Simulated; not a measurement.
LaNi2: single run

Launch command:

```bash
dft run input.yaml --threads 1 --pin off --max-ram 2560MiB --backend cpu --events-out ev --progress --plain --runs-dir out
```

Input:

```yaml
crystal:
  lattice:
    - [0.0, 3.637149, 3.637149]
    - [3.637149, 0.0, 3.637149]
    - [3.637149, 3.637149, 0.0]
  atoms:
    - { symbol: La, position: [0.0, 0.0, 0.0] }
    - { symbol: La, position: [0.25, 0.25, 0.25] }
    - { symbol: Ni, position: [0.625, 0.625, 0.625] }
    - { symbol: Ni, position: [0.125, 0.625, 0.625] }
    - { symbol: Ni, position: [0.625, 0.625, 0.125] }
    - { symbol: Ni, position: [0.625, 0.125, 0.625] }
  symmetry: { tolerance: 0.0003 }
kpoints:
  mp_grid: { grid: [4, 4, 4], shift: [0, 0, 0] }
magnetization:
  spin_polarized: false
scf:
  occupations: { method: gaussian, width: 0.0101 }
  max_iter: 75
hamiltonian:
  pseudopotentials: { kind: paw }
  xc: pbe
basis:
  ecutwfc: 420
  ecutrho_ratio: 2
output:
  forces: true
  stress: true
  eigenvalues: true
```

Origin of the cell: a database entry, scaled a little.

Output (shortened):

```
Warning: basis.ecutrho_ratio = 2 (ecutrho = 840 eV) is below the records' recommended 1680 eV
settings of this run that can trade accuracy for cost: basis.ecutrho_ratio < 4. Do not mix this run's numbers with those of runs without the same settings; the input reference describes each key
Pseudopotentials: kind: paw
Pseudopotential: La, paw, valence charge 11, recommended cutoff 420 eV (normal), La.paw
Pseudopotential: Ni, paw, valence charge 18, recommended cutoff 420 eV (normal), Ni.paw
Functional definition: PBE
  exchange = pbe_x(kappa = kappa, mu = beta*pi^2/3)
  correlation = pbe_c(beta = beta)
Crystal: 6 atoms, lattice volume = 96.231 Å³
Basis set: ecut = 420 eV, 1893 PW (Γ), exchange–correlation on 60×60×60 points (8 copies of the dense FFT grid, shifted against one another)
Bands: 57, of which v1, the nominal top of the filled ones, is band 47 counted from 1 (46 counted from 0)
Symmetry: 48 space group operations
[… 6 lines left out …]
Initial density: superposition of atomic densities (neutral atoms: chi_scale 0, normalization atom), corrected by the library's trained network
Functional: x = pbe(κ = 0.804, μ = 0.219515), c = pbe(β = 0.066725)
SCF iter   1: F=—  HF=-35860.963167 eV  Δρ=4.39e-3  dr2=1.59e-2  defer=3
SCF iter   2: F=—  HF=-35860.961328 eV  Δρ=1.18e-3  dr2=1.30e-3  defer=46
SCF iter   3: F=—  HF=-35860.961157 eV  Δρ=4.55e-4  dr2=2.83e-4  defer=22
SCF iter   4: F=—  HF=-35860.961136 eV  Δρ=1.18e-4  dr2=1.30e-5  defer=22
SCF iter   5: F=—  HF=-35860.961151 eV  Δρ=3.04e-5  dr2=6.94e-7  defer=22
SCF iter   6: F=-35860.961150 eV  HF=-35860.961150 eV  Δρ=1.09e-5  dr2=7.64e-8
SCF 1 converged in 6 iterations: F = -35860.961150 eV  dr2 = 7.64e-8
SCF converged after 6 iterations
Free energy (F): -35860.961150 eV
Harris-Foulkes:  -35860.961150 eV  (|F-HF|=5.30e-8)
Internal energy: -35860.960189 eV  (E = F + TS)
E sigma→0 (E₀):  -35860.960670 eV
Entropy (-TS):   -0.000961 eV (-0.160 meV/atom)
[… 19 lines left out …]
  atom   3  Ni     0.000000    -0.000000    -0.000000
  atom   4  Ni     0.000000     0.000000     0.000000
  atom   5  Ni     0.000000     0.000000     0.000000
  atom   6  Ni     0.000000    -0.000000    -0.000000
  max |Σ_I F_I| component: 1.73e-18 eV/Å
--- Stress (GPa, compression-positive) ---
        4.824242       0.000000      -0.000000
        0.000000       4.824242       0.000000
        0.000000       0.000000       4.824242
  P = ⅓ Tr σ = 4.8242 GPa (48.242 kbar)
settings of this run that can trade accuracy for cost: basis.ecutrho_ratio < 4. Do not mix this run's numbers with those of runs without the same settings; the input reference describes each key
```

Question: What is wrong with this input?

Answer: It holds a density cutoff below four times the waves': `basis.ecutrho_ratio` typed as 2. The calculation finished and met its thresholds. Its numbers aren't properties of the system.

The run took 1.9 s of wall time on 1 CPU thread(s) of a shared host, from the program's own first density.
